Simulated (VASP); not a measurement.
Input of a VASP 6.6.1 run:

File INCAR:

```
SYSTEM = Sc2Co
PREC = Accurate ; ENCUT = 520
EDIFF = 1E-6 ; ISMEAR = 0
SIGMA = 0.1 ; LREAL = .False.
LASPH = .True. ; NELM = 100
ALGO = Fast ; ISIF = 2
LWAVE = .False. ; LCHARG = .False.
GGA = PE ; NBANDS = 40
```

KPOINTS

```
Automatic mesh
0
Gamma
  10 10 10
  0 0 0
```

POSCAR

```
Sc2Co
1.0
   -3.1512912657      3.1512912657      2.8152359613
    3.1512912657     -3.1512912657      2.8152359613
    3.1512912657      3.1512912657     -2.8152359613
Sc Co
4 2
Direct
    0.6780587383      0.1780587383      0.8561174766
    0.1780587383      0.3219412617      0.5000000000
    0.3219412617      0.8219412617      0.1438825234
    0.8219412617      0.6780587383      0.5000000000
    0.2500000000      0.2500000000      0.0000000000
    0.7500000000      0.7500000000      0.0000000000
```

Potentials or basis: VASP PAW PBE potentials, release 64 (Sc_sv, Co).

Launch:

```sh
$ cat potpaw_PBE.64/Sc_sv/POTCAR potpaw_PBE.64/Co/POTCAR > POTCAR
$ mpirun -np 1 vasp_std > vasp.out
```

(1) Predict the band gap on the k mesh.

(2) What does it give for the largest force?

(3) Predict the pressure.

Answers

(1) none (metal or under the smearing width).

(2) 0.018 eV/Å.

(3) 0.1 GPa.

The PBE single point behind this (6 atoms in its input) took 5.3 min of wall time on one MPI rank of Intel Xeon 6975P-C (Granite Rapids). The host was shared with other jobs, which can slow a run.
